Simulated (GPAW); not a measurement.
# NbCo3 (Pm-3m) in GPAW: further runs, part 2 of 2

GPAW 26.7.0. Earlier steps stand in the parts before.

## (3) Band structure, PBEsol+U, collinear spin, ferromagnetic start

Input file run.py:

```python
from ase import Atoms
from ase.dft.bandgap import bandgap
from ase.io import write
from ase.units import GPa
from gpaw import GPAW, PW, setup_paths

setup_paths.insert(0, '.')

atoms = Atoms(['Nb', 'Co', 'Co', 'Co'],
              cell=[[3.6144778767, 0.0, 0.0],
                    [0.0, 3.6144778767, 0.0],
                    [0.0, 0.0, 3.6144778767]],
              scaled_positions=[[0.0, 0.0, 0.0],
                                [0.0, 0.5, 0.5],
                                [0.5, 0.0, 0.5],
                                [0.5, 0.5, 0.0]],
              pbc=True)
atoms.set_initial_magnetic_moments([0.0, 2.0, 2.0, 2.0])

calc = GPAW(mode=PW(600),
            xc='PBEsol',
            kpts={'size': (7, 7, 7), 'gamma': True},
            occupations={'name': 'fermi-dirac', 'width': 0.05},
            setups={'Co': ':d,3.0'},
            nbands=39,
            convergence={'density': 1e-05, 'energy': 1e-05},
            maxiter=150,
            txt='gpaw.txt')
atoms.calc = calc
energy = atoms.get_potential_energy()
forces = atoms.get_forces()
stress = atoms.get_stress()
calc.write('gs.gpw')
write('result.traj', atoms)
print(f'Energy: {energy:.6f} eV')
print('Forces (eV/A):')
print(forces.round(4))
print('Stress (GPa):', (stress / GPa).round(3))
print('Moments:', calc.get_magnetic_moments().round(3))
print('Fermi level:', round(calc.get_fermi_level(), 4), 'eV')
print(f'Gap: {bandgap(calc)[0]:.4f} eV, direct: {bandgap(calc, direct=True)[0]:.4f} eV')

path = atoms.cell.bandpath('GXMGRX,MR', npoints=100, eps=1e-4)
bs_calc = calc.fixed_density(kpts=path, symmetry='off', nbands=54,
                             convergence={'bands': 'CBM+6.0', 'eigenstates': 1e-6}, txt='bands.txt')
bs = bs_calc.band_structure()
bs.write('bs.json')
print(f'Gap on the path: {bandgap(bs_calc)[0]:.4f} eV')
```

Potentials or basis: PAW data sets generated in the run's folder for this functional, pw.

Run with:

```console
$ gpaw-setup -f PBEsol Co Nb
$ OMP_NUM_THREADS=1 python run.py
```

It took 5.1 min on 1 thread of Arm Neoverse V1, shared host; peak memory 0.55 GiB.

It converged, with:

```
Free energy             : -30.9306 eV
Pressure                : -1.3 GPa
Band gap along the path : none (metal or under the smearing width)
Net moment              : 1.80 μB per cell
Site moments            : Nb -0.52; Co +0.94 μB
```

Levels at the corners of the path, in eV from the Fermi level:
Spin up:
```
point  band 19  band 20  band 21  band 22  band 23  band 24
    Γ    -0.74    -0.74     1.58     1.58     3.15     3.15
    X    -1.67    -1.14    -0.74     0.13     0.13     0.69
    M    -1.92    -1.85    -1.70     0.80     0.80     1.16
    Γ    -0.74    -0.74     1.58     1.58     3.15     3.15
    R    -1.07    -0.32     0.91     0.91     0.91     1.16
    X    -1.67    -1.14    -0.74     0.13     0.13     0.69
    M    -1.92    -1.85    -1.70     0.80     0.80     1.16
    R    -1.07    -0.32     0.91     0.91     0.91     1.16
```
Spin down:
```tsv
point	band 17	band 18	band 19	band 20	band 21	band 22
Γ	1.37	1.59	1.59	1.59	2.61	2.61
X	-0.71	-0.40	-0.40	0.52	0.86	0.86
M	-1.12	-0.91	-0.91	-0.10	0.49	1.47
Γ	1.37	1.59	1.59	1.59	2.61	2.61
R	-0.46	0.65	0.65	0.65	1.38	1.38
X	-0.71	-0.40	-0.40	0.52	0.86	0.86
M	-1.12	-0.91	-0.91	-0.10	0.49	1.47
R	-0.46	0.65	0.65	0.65	1.38	1.38
```

Caveat: the U is typed as a test and isn't derived for this compound.

## (4) Band structure, PBEsol+U, collinear spin, ferromagnetic start

run.py, as its differences from that of step 3:

```diff
@@ -23,3 +23,3 @@
             occupations={'name': 'fermi-dirac', 'width': 0.05},
-            setups={'Co': ':d,3.0'},
+            setups={'Co': ':d,4.0'},
             nbands=39,
```

Run with:

```console
$ gpaw-setup -f PBEsol Co Nb
$ OMP_NUM_THREADS=1 python run.py
```

It took 5.1 min on 1 thread of Arm Neoverse V1, shared host; peak memory 0.55 GiB.

It converged, with:

| Item | Value |
| --- | --- |
| Free energy | -28.5735 eV |
| Pressure | 2.7 GPa |
| Band gap along the path | none (metal or under the smearing width) |
| Net moment | 2.00 μB per cell |
| Site moments | Nb -0.64; Co +1.11 μB |

Levels at the corners of the path, in eV from the Fermi level:
Spin up:
```
point  band 19  band 20  band 21  band 22  band 23  band 24
    Γ    -1.39    -1.39     1.12     1.12     2.95     2.95
    X    -2.19    -1.74    -1.39    -0.17    -0.17     0.21
    M    -2.51    -2.49    -2.33     0.50     0.50     0.69
    Γ    -1.39    -1.39     1.12     1.12     2.95     2.95
    R    -1.78    -0.50     0.71     0.71     0.71     0.71
    X    -2.19    -1.74    -1.39    -0.17    -0.17     0.21
    M    -2.51    -2.49    -2.33     0.50     0.50     0.69
    R    -1.78    -0.50     0.71     0.71     0.71     0.71
```
Spin down:
```
point  band 17  band 18  band 19  band 20  band 21  band 22
    Γ     1.64     1.64     1.64     1.90     2.69     2.69
    X    -0.57    -0.51    -0.51     0.77     0.77     0.92
    M    -1.63    -0.85    -0.85     0.34     0.53     1.17
    Γ     1.64     1.64     1.64     1.90     2.69     2.69
    R    -0.65     0.34     0.34     0.34     1.63     1.63
    X    -0.57    -0.51    -0.51     0.77     0.77     0.92
    M    -1.63    -0.85    -0.85     0.34     0.53     1.17
    R    -0.65     0.34     0.34     0.34     1.63     1.63
```

Caveat: the U is typed as a test and isn't derived for this compound. The state reached can hang on the start; a lower one may exist.

## (5) Band structure, PBEsol+U, collinear spin, ferromagnetic start

run.py, as its differences from that of step 4:

```diff
@@ -23,3 +23,3 @@
             occupations={'name': 'fermi-dirac', 'width': 0.05},
-            setups={'Co': ':d,4.0'},
+            setups={'Co': ':d,6.0'},
             nbands=39,
```

Run with:

```console
$ gpaw-setup -f PBEsol Co Nb
$ OMP_NUM_THREADS=1 python run.py
```

Run time: 8.7 min. Hardware: 1 thread of Arm Neoverse V1, shared host; peak memory 0.55 GiB.

It converged, with:

| Quantity | Value |
| --- | --- |
| Free energy | -25.3857 eV |
| Pressure | 38.5 GPa |
| Band gap along the path | none (metal or under the smearing width) |
| Net moment | 6.13 μB per cell |
| Site moments | Nb +0.17; Co +1.96 μB |

Levels at the corners of the path, in eV from the Fermi level:
Spin up:
```csv
point,band 21,band 22,band 23,band 24,band 25,band 26
Γ,0.24,0.24,2.55,2.55,2.55,2.88
X,-2.64,-0.47,-0.47,-0.41,2.02,2.71
M,-3.21,-0.14,-0.14,0.23,0.23,1.85
Γ,0.24,0.24,2.55,2.55,2.55,2.88
R,-0.18,-0.18,-0.18,0.52,0.52,0.52
X,-2.64,-0.47,-0.47,-0.41,2.02,2.71
M,-3.21,-0.14,-0.14,0.23,0.23,1.85
R,-0.18,-0.18,-0.18,0.52,0.52,0.52
```
Spin down:
```tsv
point	band 13	band 14	band 15	band 16	band 17	band 18	band 19	band 20	band 21	band 22
Γ	-2.36	-1.34	-0.16	-0.16	-0.16	2.77	2.77	2.77	3.60	3.60
X	-3.02	-1.62	-1.62	-0.45	-0.15	0.28	0.28	1.62	2.38	3.04
M	-2.77	-1.63	-1.22	-0.63	-0.63	0.51	0.99	0.99	1.97	2.86
Γ	-2.36	-1.34	-0.16	-0.16	-0.16	2.77	2.77	2.77	3.60	3.60
R	-1.52	-1.06	0.13	0.13	0.13	0.67	0.67	0.67	3.20	3.20
X	-3.02	-1.62	-1.62	-0.45	-0.15	0.28	0.28	1.62	2.38	3.04
M	-2.77	-1.63	-1.22	-0.63	-0.63	0.51	0.99	0.99	1.97	2.86
R	-1.52	-1.06	0.13	0.13	0.13	0.67	0.67	0.67	3.20	3.20
```

Caveat: the pressure on the cell as given is tens of GPa; the U is typed as a test and isn't derived for this compound. The state reached can hang on the start; a lower one may exist.

## (6) Band structure, PBEsol+U, collinear spin, ferromagnetic start

run.py, as its differences from that of step 5:

```diff
@@ -23,3 +23,3 @@
             occupations={'name': 'fermi-dirac', 'width': 0.05},
-            setups={'Co': ':d,6.0'},
+            setups={'Co': ':d,8.0'},
             nbands=39,
```

Potentials or basis: PAW data sets generated in the run's folder for this functional, pw.

Run with:

```console
$ gpaw-setup -f PBEsol Co Nb
$ OMP_NUM_THREADS=1 python run.py
```

It took 5.9 min on 1 thread of Arm Neoverse V1, shared host; peak memory 0.55 GiB.

The run converged. Its results:

| Property | Result |
| --- | --- |
| Free energy | -23.2339 eV |
| Pressure | 43.9 GPa |
| Band gap along the path | none (metal or under the smearing width) |
| Net moment | 6.19 μB per cell |
| Site moments | Nb +0.12; Co +2.00 μB |

Levels at the corners of the path, in eV from the Fermi level:
Spin up:
```csv
point,band 20,band 21,band 22,band 23,band 24,band 25,band 26,band 27
Γ,-3.12,0.10,0.10,2.66,2.66,2.66,2.86,2.86
X,-4.03,-3.11,-0.51,-0.45,-0.45,2.10,2.69,8.14
M,-3.84,-3.16,-0.25,-0.25,0.23,0.23,1.94,4.28
Γ,-3.12,0.10,0.10,2.66,2.66,2.66,2.86,2.86
R,-1.33,-0.32,-0.32,-0.32,0.61,0.61,0.61,2.84
X,-4.03,-3.11,-0.51,-0.45,-0.45,2.10,2.69,8.14
M,-3.84,-3.16,-0.25,-0.25,0.23,0.23,1.94,4.28
R,-1.33,-0.32,-0.32,-0.32,0.61,0.61,0.61,2.84
```
Spin down:
| point | band 13 | band 14 | band 15 | band 16 | band 17 | band 18 | band 19 | band 20 | band 21 | band 22 |
| --- | --- | --- | --- | --- | --- | --- | --- | --- | --- | --- |
| Γ | -2.65 | -0.52 | -0.52 | -0.52 | -0.47 | 2.89 | 2.89 | 2.89 | 3.56 | 3.56 |
| X | -3.04 | -1.93 | -1.93 | -0.52 | 0.21 | 0.21 | 0.46 | 1.83 | 3.37 | 3.74 |
| M | -2.83 | -1.89 | -1.58 | -0.42 | -0.42 | 0.92 | 0.92 | 1.17 | 2.00 | 4.41 |
| Γ | -2.65 | -0.52 | -0.52 | -0.52 | -0.47 | 2.89 | 2.89 | 2.89 | 3.56 | 3.56 |
| R | -1.80 | -0.93 | 0.18 | 0.18 | 0.18 | 0.77 | 0.77 | 0.77 | 3.18 | 3.18 |
| X | -3.04 | -1.93 | -1.93 | -0.52 | 0.21 | 0.21 | 0.46 | 1.83 | 3.37 | 3.74 |
| M | -2.83 | -1.89 | -1.58 | -0.42 | -0.42 | 0.92 | 0.92 | 1.17 | 2.00 | 4.41 |
| R | -1.80 | -0.93 | 0.18 | 0.18 | 0.18 | 0.77 | 0.77 | 0.77 | 3.18 | 3.18 |

Caveat: the pressure on the cell as given is tens of GPa; the U is typed as a test and isn't derived for this compound.

## (7) Summary

```tsv
U	pressure (GPa)	moment (μB)
Co d U = 2 eV	-3.2	1.80
Co d U = 3 eV	-1.3	1.80
Co d U = 4 eV	2.7	2.00
Co d U = 6 eV	38.5	6.13
Co d U = 8 eV	43.9	6.19
```

Alike in all rows: task band structure; level PBEsol+U; potentials or basis PAW data sets generated in the run's folder for this functional, pw; spin collinear, ferromagnetic start; cell as given; k mesh 7 × 7 × 7; cutoff (eV) 600; smearing fermi-dirac 0.05 eV.

Caveats: the U is typed as a test and isn't derived for this compound; the pressure on the cell as given is tens of GPa (some runs).

Total energies depend on the potentials used, so only differences within one code and one set of settings carry meaning.
